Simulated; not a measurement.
Pb:

```xyz
1
Lattice="0.0000 2.4750 2.4750 2.4750 0.0000 2.4750 2.4750 2.4750 0.0000" Properties=species:S:1:pos:R:3 pbc="T T T"
Pb    0.0000    0.0000    0.0000
```

Program: an electronic-structure code. Alike in all runs: task band structure; potentials or basis all-electron LAPW, scalar-relativistic; no spin polarisation; cell as given; k mesh 9 × 9 × 9; cutoff (eV) 154; smearing fermi-dirac 0.05 eV; basis error allowed 0.001 eV/atom.

Q: Order these runs on this cell by their pressure, lowest first.
A. level r2SCAN
B. level PBEsol
C. level LDA

A: C (-2.2 GPa), B (-0.6 GPa), A (1.1 GPa).

Timing: 3 timed runs behind this took 4.5 to 6.6 s of wall time each, on one thread of Arm Neoverse V2. The hosts were shared, and the program was a development build.
